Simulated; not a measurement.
## Calculated with an electronic-structure code: GdAl3Pd2, settings compared

Input:

```yaml
crystal:
  lattice:
    - [5.47667882, 0.0, 0.0]
    - [-2.73833941, 4.74294767, 0.0]
    - [0.0, 0.0, 4.25965036]
  atoms:
    - { symbol: Gd, position: [0.0, 0.0, 0.0], spin: 7.0 }
    - { symbol: Pd, position: [0.3333, 0.6667, 0.0] }
    - { symbol: Pd, position: [0.6666, 0.3333, 0.0] }
    - { symbol: Al, position: [0.5, 0.0, 0.5] }
    - { symbol: Al, position: [0.5, 0.5, 0.5] }
    - { symbol: Al, position: [0.0, 0.5, 0.5] }
kpoints:
  mp_grid: { grid: [4, 4, 4], shift: [0, 0, 0] }
magnetization:
  spin_polarized: true
scf:
  occupations: { method: cold, width: 0.083 }
hamiltonian:
  pseudopotentials: { kind: paw }
  xc: pbe
basis:
  ecutwfc: 420
output:
  forces: true
  stress: true
  eigenvalues: true
```

Launch command:

```bash
dft run input.yaml --threads 1 --pin off --max-ram 2560MiB --backend cpu --events-out ev --progress --plain --runs-dir out
```

Origin of the cell: a database entry, scaled a little.

Output of this run (shortened):

```
Pseudopotentials: kind: paw
Pseudopotential: Gd, paw, valence charge 18, recommended cutoff 420 eV (normal), Gd.paw
Pseudopotential: Pd, paw, valence charge 18, recommended cutoff 420 eV (normal), Pd.paw
Pseudopotential: Al, paw, valence charge 3, recommended cutoff 420 eV (normal), Al.paw
Functional definition: PBE
  exchange = pbe_x(kappa = kappa, mu = beta*pi^2/3)
  correlation = pbe_c(beta = beta)
Crystal: 6 atoms, lattice volume = 110.647 Å³
Basis set: ecut = 420 eV, 2145 PW (Γ), exchange–correlation on 80×80×60 points (8 copies of the dense FFT grid, shifted against one another)
Bands: 42, of which v1, the nominal top of the filled ones, is band 32 counted from 1 (31 counted from 0)
Symmetry: 4 space group operations
Space group: Amm2 (ITA 38), of the structure as read, at distance tolerance 4.8e-5 Å
[… 9 lines left out …]
Initial density: superposition of atomic densities (chi_scale 0.1, normalization cell, long waves kept (reshape's long-wave potential 0.00 eV rms))
Starting moments: Σ|m| = 7 μB on 1 of 6 sites
Functional: x = pbe(κ = 0.804, μ = 0.219515), c = pbe(β = 0.066725)
SCF iter   1: F=—  HF=-24922.503197 eV  Δρ=1.89e-1  dr2=3.16e2  dr2_m=6.98e-2  M=6.981 μB ∫|m|=7.577 μB
SCF iter   2: F=—  HF=-24895.312195 eV  Δρ=2.68e-2  dr2=1.60e0  dr2_m=3.13e-2  M=7.025 μB ∫|m|=7.064 μB  defer=87
SCF iter   3: F=—  HF=-24895.088120 eV  Δρ=1.85e-2  dr2=9.12e-1  dr2_m=3.22e-2  M=6.996 μB ∫|m|=7.050 μB  defer=95
SCF iter   4: F=—  HF=-24895.070401 eV  Δρ=9.96e-3  dr2=2.15e-1  dr2_m=1.74e-2  M=7.036 μB ∫|m|=7.089 μB  defer=96
SCF iter   5: F=—  HF=-24895.199655 eV  Δρ=7.32e-3  dr2=4.15e-2  dr2_m=1.94e-2  M=7.106 μB ∫|m|=7.146 μB  defer=96
[… 6 lines left out …]
SCF iter  12: F=—  HF=-24895.338519 eV  S|Δr|=    0.00e0  Δρ=3.09e-4  dr2=1.99e-4  dr2_m=1.12e-5  M=7.380 μB ∫|m|=7.392 μB  defer=113
SCF iter  13: F=—  HF=-24895.338456 eV  S|Δr|=    0.00e0  Δρ=1.05e-4  dr2=3.59e-5  dr2_m=2.94e-6  M=7.385 μB ∫|m|=7.397 μB  defer=113
SCF iter  14: F=—  HF=-24895.338454 eV  S|Δr|=    0.00e0  Δρ=4.28e-5  dr2=3.93e-6  dr2_m=4.82e-7  M=7.387 μB ∫|m|=7.399 μB  defer=113
SCF iter  15: F=—  HF=-24895.338454 eV  S|Δr|=    0.00e0  Δρ=2.15e-5  dr2=1.37e-6  dr2_m=1.57e-7  M=7.389 μB ∫|m|=7.400 μB  defer=113
SCF iter  16: F=-24895.338455 eV  HF=-24895.338454 eV  S|Δr|=    0.00e0  Δρ=5.67e-6  dr2=3.44e-8  dr2_m=1.76e-8  M=7.390 μB ∫|m|=7.402 μB
SCF 1 converged in 16 iterations: F = -24895.338455 eV  dr2 = 3.44e-8
this state was not tested for a lower state beside it, because cold or Methfessel-Paxton smearing, or corrected tetrahedra, fill the levels in a way that the test cannot read (fill_not_monotonic; see scf.lower_state_search)
SCF converged after 16 iterations
Magnetization: 7.3901 μB (35.1950 up, 27.8050 down)
Absolute magnetization: 7.4024 μB (∫|ρ↑−ρ↓|, with the PAW one-centre terms)
Spin contamination: 0.0335 ħ² per cell (⟨S²⟩ above its minimum at these occupations)
Per-site moments (μB) at R_I (Å): [(7.039855, 1.304179), (0.017192, 1.094110), (0.017192, 1.094110), (0.012756, 1.094110), (0.012762, 1.094110), (0.012762, 1.094110)]
Free energy (F): -24895.338455 eV
Harris-Foulkes:  -24895.338454 eV  (|F-HF|=2.40e-8)
Internal energy: -24895.337285 eV  (E = F + TS)
E sigma→0 (E₀):  -24895.338065 eV
Entropy (-TS):   -0.001170 eV (-0.195 meV/atom)
Fermi energy:    12.392421 eV
--- Per-component energies (eV) ---
  E_band       = -521.401845
  E_kinetic    = 1498.788209
  E_local      = -7990.305623  (includes V_loc(G=0)·N_el)
  E_nonlocal   = 750.183619
  E_hartree    = 3379.056420
  E_xc         = -691.560062
  E_vxc        = -765.378526  (∫ρ·V_xc dr)
  E_paw        = -15351.117815  (= ΣΔE_a)
  E_vpaw       = -772.793023  (= ΣTr[D̂ρ^β])
  E_aug_tail   = 0.000397  (compensation charges beyond the density's cutoff)
  E_ewald      = -6490.382428
  E_smearing   = -0.001170  (= −TS)
[… 3 lines left out …]
  atom   2  Pd     0.000962    -0.000836     0.000000
  atom   3  Pd     0.000962     0.000836    -0.000000
  atom   4  Al     0.000091    -0.000000    -0.000000
  atom   5  Al    -0.000539     0.000364     0.000000
  atom   6  Al    -0.000539    -0.000364    -0.000000
  max |Σ_I F_I| component: 2.58e-7 eV/Å
--- Stress (GPa, compression-positive) ---
       -3.017206       0.000000      -0.000000
        0.000000      -3.016362      -0.000000
       -0.000000      -0.000000      -2.215457
  P = ⅓ Tr σ = -2.7497 GPa (-27.497 kbar)
```

The same input was run again with these changes:

1. `kpoints.mp_grid.grid` [4, 4, 4] → [5, 5, 5]
2. `hamiltonian.pseudopotentials` { kind: paw } → { kind: paw, source: jth }; `hamiltonian.dispersion` default → d4
3. `kpoints.mp_grid.grid` [4, 4, 4] → [2, 2, 2]
4. `hamiltonian.xc` pbe → rpbe

```tsv
run	end	SCF iterations	P (GPa)	max force component (eV/Å)	moment (μB)	ΔE(σ→0) (meV/atom)
base	converged	16	-2.75	0.001	7.39	0
1	converged	16	-2.69	0.001	7.01	-10.50
2	input refused	0	–	–	–	–
3	converged	18	-3.37	0.001	7.37	-15.42
4	converged	16	-0.25	0.001	7.41	–
```

Energies are compared only where functional, datasets, charge and starting cell are the same.

Not properties of the system: run 3 (too coarse or loose: `kpoints.mp_grid.grid` = [2, 2, 2]).

Caveats of the base run: f shells without a U or exact exchange are poorly placed; no spin-orbit coupling, though heavy elements are present; one start, so the magnetic state may not be the lowest; the k mesh is coarse if the cell is a metal.

Run 4: forces of this functional can be a tenth off on datasets made under PBE.

The base run ran for 27 s on 1 thread of Intel(R) Xeon(R) Platinum 8375C CPU @ 2.90GHz (Ice Lake) (shared host), peak memory 0.52 GiB, from the program's own first density.
